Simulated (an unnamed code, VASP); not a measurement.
Two plane-wave programs on TaS

```
Ta S
1.0
     3.35156    0.00000    0.00000
    -1.67578    2.90254    0.00000
     0.00000    0.00000    3.35450
Ta S
1 1
Direct
  0.66667 0.33333 0.00000
  0.00000 0.00000 0.50000
```

Alike in both runs: task single point; functional PBE; k mesh 15 × 15 × 12; occupations gaussian, width 0.1 eV; no spin polarisation.

|  | VASP | unnamed code |
| --- | --- | --- |
| version | VASP 6.6.1 | unnamed code |
| potentials or method | VASP PAW PBE potentials, release 64 (Ta_pv, S) | scalar-relativistic, plane waves, PAW |
| plane-wave cutoff (eV) | 520 | 420 |
| valence electrons in the cell | 17 | 19 |

VASP gave:

| Property | Result |
| --- | --- |
| gap on the k mesh at the Fermi level (eV) | none |
| pressure (GPa) | -8.6 |
| largest component of the traceless stress (GPa) | 1.21 |

**Question.** What did the unnamed code give for the same quantities?

**Answer.** gap on the k mesh at the Fermi level (eV): none; pressure (GPa): -8.8; largest component of the traceless stress (GPa): 1.14.

A gap of «none» marks a metal or a gap that the smearing closes. The functional is the same, so the differences come from potentials, cutoffs and numerics. The two sets of potentials don't hold the same shells in valence.

Spin-orbit coupling is left out, which matters for the levels of Ta.

Cost of the runs:

- unnamed code: 8.2 s of wall time on 1 thread (processor not recorded), started by `dft run input.yaml --threads 1 --pin off --max-ram 1331MiB --backend cpu --events-out ev --progress --plain --runs-dir out`.

Each time is that of a single run on a shared host, so it is rough. A run may also have computed things that aren't shown. The unnamed code was a development build. These times show the scale of the cost.
